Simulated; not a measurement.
Response of NbRu to small distortions

```
CELL_PARAMETERS angstrom
3.00000 0.00000 0.00000
0.00000 3.00000 0.00000
0.00000 0.00000 3.38000
ATOMIC_POSITIONS crystal
Nb 0.00000 0.00000 0.00000
Ru 0.50000 0.50000 0.50000
```

Atoms are numbered in the order listed.

The cell is COD entry 1538200, as deposited and not checked against the literature; nothing was relaxed.

Spin polarisation is left out, and whether a magnetic state lies lower isn't shown here.

All numbers below come from an electronic-structure code, DFT, PBEsol, all-electron LAPW, scalar-relativistic.

Numerical set-up: a Γ-centred 11×11×10 k mesh, Fermi–Dirac smearing of 0.05 eV, basis error target 0.5 meV/atom, no spin polarisation.

The unchanged cell is at 4.59 GPa.

In a metal, stresses and small energies carry noise from the k mesh.

x, y and z are the Cartesian axes of the cell as listed; fractional coordinates follow a strain, and an engineering shear is twice the off-diagonal strain component.

Question: With this change (equal xy, yz and zx engineering shear strains of -2 %), what becomes of the energy and stress?

Answer: Energy change +4 meV/atom; stress change (xx, yy, zz, yz, xz, xy) 0.08, 0.08, 0.48, 1.20, 1.20, 1.20 GPa, compression positive.

Question: With this change (equal xy, yz and zx engineering shear strains of -1 %), what becomes of the energy and stress?

Answer: Energy change under 1 meV/atom; stress change (xx, yy, zz, yz, xz, xy) 0.01, 0.01, 0.13, 0.61, 0.61, 0.61 GPa, compression positive.

With equal xy, yz and zx engineering shear strains of +1 %: energy change under 1 meV/atom; stress change (xx, yy, zz, yz, xz, xy) 0.02, 0.02, 0.11, -0.60, -0.60, -0.59 GPa, compression positive.

With equal xy, yz and zx engineering shear strains of +2 %: energy change +3 meV/atom; stress change (xx, yy, zz, yz, xz, xy) 0.11, 0.11, 0.35, -1.13, -1.13, -1.11 GPa, compression positive.

Time and hardware: 5 timed runs behind this (inputs of 2 atoms) took 34 s to 2 min of wall time each (median 1.9 min), on one thread of Arm Neoverse V2 or Intel Xeon 6975P-C (Granite Rapids). Launch command: `dft run input.yaml --threads 1 --pin off --max-ram 3072MiB --backend cpu --events-out ev --progress --plain --runs-dir out`. The hosts were shared, and the program was a development build.
